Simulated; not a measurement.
Runs of the program on SiO2. Symmetry: I-42d, No. 122, tetragonal system. Conventional cell: a = 4.955 Å, b = 4.955 Å, c = 7.311 Å, α = 90.00°, β = 90.00°, γ = 90.00°. Si (site symmetry -4) is surrounded by 4 O at 1.61 Å. O (site symmetry 2) has 2 Si at 1.61 Å as nearest neighbours. The cell comes from a database or a generator and needn't be the stable form of this composition.

| task | level | potentials or basis | cell | k mesh | cutoff (eV) | points for each segment of the path | gap on the mesh (eV) | pressure (GPa) | largest force (eV/Å) |
| --- | --- | --- | --- | --- | --- | --- | --- | --- | --- |
| single point | PBE | built-in PAW | as given | 8 × 8 × 8 | 600 | - | 5.93 | 4.4 | 0.27 |
| band structure | BLYP | built-in PAW | as given | 8 × 8 × 8 | 420 | 14 | (a) | 5.6 | 0.28 |
| single point | PBE | built-in PAW | as given | 13 × 13 × 13 | 420 | - | 5.92 | 4.4 | 0.27 |
| relaxation of cell and atoms | PBE+D3(BJ) | built-in PAW | relaxed | 8 × 8 × 8 | 420 | - | 5.93 | 0.0 | - |
| band structure | PBE | JTH PAW | as given | 8 × 8 × 8 | 1380 | 14 | 5.92 | (b) | 0.14 |

Alike in all rows: no spin polarisation; smearing fermi-dirac 0.05 eV.

Estimate the missing entries.

(a) 5.94; (b) 2.9.

Caveats: the PAW data sets come from PBE, with cores solved anew for the run's functional, which leaves a small shift of forces and pressure (some runs); odd divisions of the mesh miss points on the zone boundary, where band edges often lie, so the gap on the mesh can be too wide (some runs); the plane-wave basis is chosen anew once the cell has moved, so the energies of steps on either side of that aren't comparable (some runs).

A k mesh can miss the band edges.

Wall times with 6 atoms in the input: PBE single point (2 runs), 6.4 to 16 s each; BLYP band structure, 19 s; PBE+D3(BJ) cell relaxation, 49 s; PBE band structure, 1.8 min. They ran on 2 threads of Arm Neoverse V2. Launch command: `dft run input.yaml --threads 2 --pin off --max-ram 5632MiB --backend cpu --events-out ev --progress --plain --runs-dir out`. The times give a sense of scale, and aren't a controlled comparison. The hosts were shared, and the program was a development build.
